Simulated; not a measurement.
TaNi3: stable or not

It was relaxed at this level from a Materials Project cell.

The calculation used DFT PBE, scalar-relativistic, plane waves, PAW. Cutoff 420 eV, Γ-centred 18×18×18 mesh (4-atom cell), Gaussian smearing of 0.10 eV, no spin polarisation.

```
CELL_PARAMETERS angstrom
-1.81816 1.81816 3.74804
1.81816 -1.81816 3.74804
1.81816 1.81816 -3.74804
ATOMIC_POSITIONS crystal
Ta 0.00000 0.00000 0.00000
Ni 0.50000 0.50000 0.00000
Ni 0.75000 0.25000 0.50000
Ni 0.25000 0.75000 0.50000
```

The zero of energy is the elements' standard structures at the same level; no fitted shifts are applied.

Task: These tests were run: energy against the elements; phonons at Γ. What do they show?

Result:

```tsv
test	result
energy against the elements	−0.37 eV/atom
phonons at Γ	lowest optical mode 158 cm⁻¹
```

It fails none of these tests. Competing phases weren't compared here. Phonons away from Γ weren't computed.

Spin–orbit coupling, which can matter for Ta, is left out. Trial moments died out on the coarse mesh, so the last step has no spin; another magnetic start might hold. The run for the phonons used an 18×18×18 k mesh and Fermi–Dirac smearing of 0.15 eV.

Wall-clock times, where recorded: PBE single point (4 atoms), 11 s; PBE cell relaxation (2 runs, 4 atoms), 35 to 50 s each; PBE phonon run, 12 min. They ran on 4 threads of Arm Neoverse V1. This isn't a like-for-like benchmark. The hosts were shared with other jobs. The program was a development build.
